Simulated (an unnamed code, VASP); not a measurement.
**CuCl2: VASP and the unnamed code over several settings**

```
Cu Cl
1.0
    -2.25486    2.25486    6.85990
     2.25486   -2.25486    6.85990
     2.25486    2.25486   -6.85990
Cu Cl
1 2
Direct
  0.00000 0.00000 0.00000
  0.00000 0.50000 0.50000
  0.50000 0.00000 0.50000
```

Measurements of this composition are mostly on another form, of space group No. 12.

Single points on this cell with VASP 6.6.1 and the unnamed code. Each row is one pair of runs. Alike in all rows: spin: off; k mesh: 8 × 8 × 8; the unnamed code's potentials, cutoff: unnamed-code PAW, 420 eV.

| level | smearing | VASP's potentials, cutoff | gap on the k mesh at the Fermi level (eV), VASP | gap on the k mesh at the Fermi level (eV), the unnamed code | pressure (GPa), VASP | pressure (GPa), the unnamed code | largest component of the traceless stress (GPa), VASP | largest component of the traceless stress (GPa), the unnamed code |
| --- | --- | --- | --- | --- | --- | --- | --- | --- |
| PBE | fermi-dirac, width 0.05 eV | VASP PAW PBE potentials, release 64 (Cu, Cl), 520 eV | none | none | 0.3 | 0.3 | 0.33 | 0.30 |
| LDA | gaussian, width 0.1 eV | VASP PAW LDA potentials, release 64 (Cu, Cl), 500 eV | none | none | -1.9 | -1.9 | 1.83 | 1.89 |
| PBE | gaussian, width 0.05 eV | VASP PAW PBE potentials, release 64 (Cu, Cl), 520 eV | none | none | 0.3 | 0.3 | 0.33 | 0.29 |
| PBE | gaussian, width 0.1 eV | VASP PAW PBE potentials, release 64 (Cu_GW, Cl_GW), 550 eV | none | none | 0.2 | 0.3 | 0.33 | 0.29 |

Pressure (GPa): the two programs differ by at most 0.11; largest component of the traceless stress (GPa): the two programs differ by at most 0.058.

A gap of «none» marks a metal or a gap that the smearing closes.

Caveats: an odd number of electrons without spin polarisation forces a metal (some rows); a magnetic or distorted state may lie lower (some rows); the run has no spin polarisation (some rows); semilocal functionals often make such compounds metallic where correlation or magnetic order opens a gap, which also shifts bond lengths (some rows); the PAW data sets come from PBE, with cores solved anew for the run's functional, which leaves a small shift of forces and pressure (unnamed code).

Wall times: PBE single point in the unnamed code (3 runs), 3.9 to 5.9 s each on 2 threads; LDA single point in the unnamed code, 6.6 s on 2 threads. They ran on various AMD EPYC, Arm Neoverse and Intel Xeon processors. The hosts were shared, so the times are rough. The unnamed code was a development build.
